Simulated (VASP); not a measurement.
Input of a VASP 6.6.1 run:

Contents of INCAR:

```
  PREC = Accurate
  ENCUT = 520
  EDIFF = 1E-7
  ISMEAR = 0
  SIGMA = 0.01
  LREAL = F
  LASPH = T
  NELM = 60
  ALGO = Normal
  ISIF = 2
  LWAVE = F
  LCHARG = F
  METAGGA = R2SCAN
  LMIXTAU = T
  LUSE_VDW = T
  IVDW_NL = 2
  BPARAM = 11.95
  CPARAM = 0.0093
```

Contents of KPOINTS:

```
regular mesh
0
Gamma
  10 10 8
```

The input POSCAR:

```
TiO
3.031
    1.000000000000      0.000000000000      0.000000000000
   -0.500000000000      0.866025403794      0.000000000000
    0.000000000000      0.000000000000      1.068195315078
Ti O
1 1
Direct
    0.6666666667      0.3333333333      0.0000000000
    0.0000000000      0.0000000000      0.5000000000
```

Potentials or basis: VASP PAW PBE potentials, release 64 (Ti_pv, O).

The run is started by

```sh
$ cat potpaw_PBE.64/Ti_pv/POTCAR potpaw_PBE.64/O/POTCAR > POTCAR
$ mpirun -np 1 vasp_std > vasp.out
```

Task: Predict the pressure.

Result: -40.5 GPa.

Task: What does it give for the band gap on the k mesh?

Result: 0.16 eV, direct.

Stress tensor (GPa, compression positive):
```
-33.49   0.00   0.00
  0.00 -33.49   0.00
  0.00   0.00 -54.54
```

Caveat: the pressure on the cell as given is tens of GPa; the PAW data sets were made with another functional, which shifts forces and pressure a little. r2SCAN opens gaps a little over a GGA but as a rule still falls short of measured ones.

The VASP run behind this (2 atoms in its input) took 87 s of wall time on one MPI rank of AMD EPYC 9R45 (Zen 5). The host was shared with other jobs.
